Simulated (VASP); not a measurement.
Input of a VASP 6.6.1 run:

File INCAR:

```
SYSTEM = HgS
ALGO = Fast
EDIFF = 1E-6
EDIFFG = -0.01
ENCUT = 600
GGA = PS
IBRION = 2
ISIF = 3
ISMEAR = -1
IVDW = 12
LASPH = .TRUE.
LCHARG = .FALSE.
LREAL = .FALSE.
LWAVE = .FALSE.
NELM = 80
NSW = 60
PREC = Accurate
SIGMA = 0.05
```

The input KPOINTS:

```
k-points
0
G
  8 8 8
  0 0 0
```

Contents of POSCAR:

```
HgS
1.0
    0.0000000000      2.9258500000      2.9258500000
    2.9258500000      0.0000000000      2.9258500000
    2.9258500000      2.9258500000      0.0000000000
Hg S
1 1
Direct
    0.0000000000      0.0000000000      0.0000000000
    0.7500000000      0.7500000000      0.7500000000
```

Potentials or basis: VASP PAW PBE potentials, release 64 (Hg, S).

The run is started by

```console
$ cat potpaw_PBE.64/Hg/POTCAR potpaw_PBE.64/S/POTCAR > POTCAR
$ mpirun -np 1 vasp_std > vasp.out
```

(1) Estimate the band gap on the k mesh.

(2) What does it give for the dispersion energy per atom?

(3) What does it give for the relaxed volume?

Answers

(1) none (metal or under the smearing width).

(2) -0.291 eV.

(3) 24.80 Å³/atom.

Caveat: the PAW data sets were made with another functional, which shifts forces and pressure a little; pairwise dispersion overbinds metals, which lowers pressure and volume.

Run time: the PBEsol+D3(BJ) cell relaxation behind this (2 atoms in its input) took 30 s of wall time on one MPI rank of Intel Xeon Platinum 8488C (Sapphire Rapids). The host was shared with other jobs.
